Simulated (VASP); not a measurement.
# AlAs (P6_3mc) in VASP: equation of state

Aim: energy against volume of AlAs in PBE, for its equilibrium volume and stiffness.

All numbers are computed with VASP 6.6.1; they aren't measurements. Logs are shortened: lines on timing, memory, paths and dates and some standing lists are left out, and cuts for length are marked.

## Step 1: Starting point

The structure is hexagonal, space group P6_3mc (No. 186). The conventional cell has a = 4.002 Å, b = 4.002 Å, c = 6.578 Å, α = 90.00°, β = 90.00°, γ = 120.00°. As (site symmetry 3m) has 4 Al at 2.45 to 2.46 Å as nearest neighbours. Al (site symmetry 3m) is surrounded by 4 As at 2.45 to 2.46 Å.

Measurements of this composition are mostly on another form, of space group No. 216.

## Step 2: Equation of state, PBE, 21.44 Å³/atom (volume scaled by 0.94)

The input, INCAR:

```
PREC     = Accurate       # precision mode
ENCUT    = 520            # plane-wave cutoff, eV
EDIFF    = 1E-7           # SCF threshold, eV
ISMEAR   = -1             # smearing method
SIGMA    = 0.05           # smearing width, eV
LREAL    = F              # projectors in reciprocal space
LASPH    = T              # aspherical terms in the spheres
NELM     = 100            # most SCF steps
ALGO     = Normal         # electronic algorithm
ISIF     = 2              # what is computed and relaxed
LWAVE    = F              # write WAVECAR
LCHARG   = F              # write CHGCAR
GGA      = PE             # functional
NBANDS   = 16             # bands
```

The input, KPOINTS:

```
Automatic mesh
0
Gamma
  8 8 4
```

The input, POSCAR:

```
AlAs
1.0
    3.9206896149      0.0000000000      0.0000000000
   -1.9603448075      3.3954168069      0.0000000000
    0.0000000000      0.0000000000      6.4435264038
As Al
2 2
Direct
    0.6666666667      0.3333333333      0.8753170000
    0.3333333333      0.6666666667      0.3753170000
    0.6666666667      0.3333333333      0.5006830000
    0.3333333333      0.6666666667      0.0006830000
```

Potentials or basis: VASP PAW PBE potentials, release 64 (As, Al).

Run with:

```sh
cat potpaw_PBE.64/As/POTCAR potpaw_PBE.64/Al/POTCAR > POTCAR
mpirun -np 1 vasp_std > vasp.out
```

OUTCAR:

```text
PREC = Accurate
   ENCUT = 520
   EDIFF = 1E-7
   ISMEAR = -1
   LREAL = F
   LASPH = T
   NELM = 100
   ISIF = 2
   GGA = PE

 Found     30 irreducible k-points:

 Following reciprocal coordinates:
            Coordinates               Weight
  0.000000  0.000000  0.000000      1.000000
  0.125000  0.000000  0.000000      6.000000
  0.250000  0.000000  0.000000      6.000000
  0.375000 -0.000000  0.000000      6.000000
  0.500000  0.000000  0.000000      3.000000
  0.125000  0.125000  0.000000      6.000000
   k-points           NKPTS =     30   k-points in BZ     NKDIM =     30   number of bands    NBANDS=     16
   number of dos      NEDOS =    301   number of ions     NIONS =      4
   total plane-waves  NPLWV =  43200
   dimension x,y,z NGX =    30 NGY =   30 NGZ =   48
   dimension x,y,z NGXF=    60 NGYF=   60 NGZF=   96
   ions per type =               2   2
   NGX,Y,Z   is equivalent  to a cutoff of  12.72, 12.72, 12.38 a.u.
   NGXF,Y,Z  is equivalent  to a cutoff of  25.44, 25.44, 24.77 a.u.
 SYSTEM =  unknown system
   PREC   = accura    normal or accurate (medium, high low for compatibility)
   ISTART =      0    job   : 0-new  1-cont  2-samecut
   ICHARG =      2    charge: 1-file 2-atom 10-const
   ISPIN  =      1    spin polarized calculation?
   LNONCOLLINEAR =      F non collinear calculations
   LSORBIT =      F    spin-orbit coupling
   LASPH  =      T    aspherical Exc in radial PAW
   ENCUT  =  520.0 eV  38.22 Ry    6.18 a.u.   7.29  7.29 11.98*2*pi/ulx,y,z
   NELM   =    100;   NELMIN=  2; NELMDL= -5     # of ELM steps
   EDIFF  = 0.1E-06   stopping-criterion for ELM
   LREAL  =      F    real-space projection
   EDIFFG = 0.1E-05   stopping-criterion for IOM
   NSW    =      0    number of steps for IOM
   IBRION =     -1    ionic relax: 0-MD 1-quasi-New 2-CG
   NFREE  =      0    steps in history (QN), initial steepest desc. (CG)
   ISIF   =      2    stress and relaxation
   ISYM   =      2    0-nonsym 1-usesym 2-fastsym
   POTIM  = 0.5000    time-step for ionic-motion
   TEBEG  =    0.0;   TEEND  =   0.0 temperature during run
   PSTRESS=    0.0 pullay stress
   NELECT =      16.0000    total number of electrons
   NUPDOWN=      -1.0000    fix difference up-down
   EMIN   =  10.00;   EMAX   =-10.00  energy-range for DOS
   EFERMI =   0.00;   METHOD = LEGACY
   ISMEAR =    -1;   SIGMA  =   0.05  broadening in eV -4-tet -1-fermi 0-gaus
   EFERMI_NEDOS =   21; number of points for ismear=-14 and -15
   IALGO  =     38    algorithm
   IMIX   =      4    mixing-type and parameters
     AMIX     =   0.40;   BMIX     =  1.00
     AMIX_MAG =   1.60;   BMIX_MAG =  1.00
  volume/ion in A,a.u.               =      21.44       144.72
  Fermi-wavevector in a.u.,A,eV,Ry     =   0.935381  1.767613 11.904243  0.874937
  Thomas-Fermi vector in A             =   2.062282
   LORBIT       =      0    0 simple, 1 ext, 2 COOP (PROOUT), +10 PAW based schemes
   GGA     = PE    functional components
   LHFCALC =     F    Hartree Fock is set to
   AEXX    =    0.0000 exact exchange contribution
   IVDW    =     0    specifies the selected vdW correction
   LEPSILON=     F    determine dielectric tensor
   LRPA    =     F    only Hartree local field effects (RPA)
 non-spin polarized calculation
  energy-cutoff  :      520.00
  volume of cell :       85.78
 maximum number of plane-waves:      2364
 NGX is ok and might be reduce to    30
   NGX = 15   NGY = 15   NGZ = 23

 number of electron      16.0000003 magnetization

 Free energy of the ion-electron system (eV)
  ---------------------------------------------------
  ext. energy  EPLUGINS =         0.00000000
  ---------------------------------------------------
  free energy    TOTEN  =       -18.56934912 eV

  energy without entropy =      -18.56934912  energy(sigma->0) =      -18.56934912

 E-fermi :   5.3273     XC(G=0):  -9.2545

 val. band max:        4.4856933227   @ k =   0.0000   0.0000   0.0000
 cond. band min:       6.1828256899   @ k =   0.5000   0.0000   0.0000
 fundamental gap:      1.6971323672
 Fermi energy:         5.3272586782

 k-point     1 :       0.0000    0.0000    0.0000
  band No.  band energies     occupation
      1      -7.8237      2.00000
      2      -6.2702      2.00000
      3      -1.4673      2.00000
      4       3.4527      2.00000
      5       3.4527      2.00000
      6       4.3530      2.00000
[... 8 lines left out ...]
     15      10.2037      0.00000
     16      11.7550      0.00000

 k-point     2 :       0.1250    0.0000    0.0000
  band No.  band energies     occupation
      1      -7.6771      2.00000
      2      -6.1634      2.00000
      3      -1.3342      2.00000
      4       2.3569      2.00000
      5       3.1616      2.00000
      6       3.3721      2.00000
[... 8 lines left out ...]
     15      10.7576      0.00000
     16      10.7910      0.00000

 k-point     3 :       0.2500    0.0000    0.0000
  band No.  band energies     occupation
      1      -7.2617      2.00000
      2      -5.8965      2.00000
      3      -1.0219      2.00000
      4       0.8394      2.00000
      5       1.6923      2.00000
      6       2.6350      2.00000
[... 8 lines left out ...]
     15      11.6111      0.00000
     16      11.7738      0.00000

 k-point     4 :       0.3750   -0.0000    0.0000
  band No.  band energies     occupation
      1      -6.6817      2.00000
      2      -5.6658      2.00000
      3      -1.0586      2.00000
      4       0.1700      2.00000
      5       0.4819      2.00000
      6       2.2342      2.00000
[... 8 lines left out ...]
     15      12.4202      0.00000
     16      12.9612      0.00000

 k-point     5 :       0.5000    0.0000    0.0000
  band No.  band energies     occupation
      1      -6.3044      2.00000
      2      -5.6628      2.00000
      3      -1.2509      2.00000
      4      -0.3791      2.00000
      5       0.6969      2.00000
      6       2.0903      2.00000
[... 8 lines left out ...]
     15      12.0528      0.00000
     16      13.3382      0.00000

 k-point     6 :       0.1250    0.1250    0.0000
  band No.  band energies     occupation
      1      -7.3953      2.00000
      2      -5.9751      2.00000
      3      -1.1030      2.00000
      4       1.3453      2.00000
      5       1.9898      2.00000
      6       2.7438      2.00000
[... 8 lines left out ...]
     15      10.4776      0.00000
     16      11.3836      0.00000

 [... further k-points ...]
[... 5 lines left out ...]
  --------------------------------------------------------------------------------------
  -------------------------------------------------------------------------------------
  Total        4.1182090      4.1182090      4.1107475     -0.0000000      0.0000000      0.0000000
  in kB       76.9200927     76.9200927     76.7807267     -0.0000000      0.0000000      0.0000000
  external PRESSURE =      76.8736373 kB  Pullay stress =       0.0000000 kB

 VOLUME and BASIS-vectors are now :
 -----------------------------------------------------------------------------
  energy-cutoff  :      520.00
  volume of cell :       85.78
      direct lattice vectors                 reciprocal lattice vectors
     3.920689615  0.000000000  0.000000000     0.255057171  0.147257326  0.000000000
    -1.960344808  3.395416807  0.000000000     0.000000000  0.294514652  0.000000000
     0.000000000  0.000000000  6.443526404     0.000000000  0.000000000  0.155194522

 POSITION                                       TOTAL-FORCE (eV/Angst)
 -----------------------------------------------------------------------------------
      1.96034      1.13181      5.64013         0.000000     -0.000000     -0.024989
     -0.00000      2.26361      2.41836        -0.000000      0.000000     -0.024989
      1.96034      1.13181      3.22616        -0.000000      0.000000      0.024989
     -0.00000      2.26361      0.00440         0.000000      0.000000      0.024989
 -----------------------------------------------------------------------------------
    total drift:                               -0.000000     -0.000000     -0.000370

  FREE ENERGIE OF THE ION-ELECTRON SYSTEM (eV)
  ---------------------------------------------------
  free  energy   TOTEN  =       -18.5693491194 eV

  energy  without entropy=      -18.5693491176  energy(sigma->0) =      -18.56934912
```

It took 19 s on 1 thread of AMD EPYC 9R45 (Zen 5), shared host; peak memory 0.17 GiB.

What came out:

```yaml
Free_energy: -18.5693 eV
Pressure: 7.7 GPa
Largest_force: 0.025 eV/Å
Band_gap_on_the_k_mesh: 1.70 eV, indirect (least direct gap 1.98 eV)
```

[end of part 1 of 2]
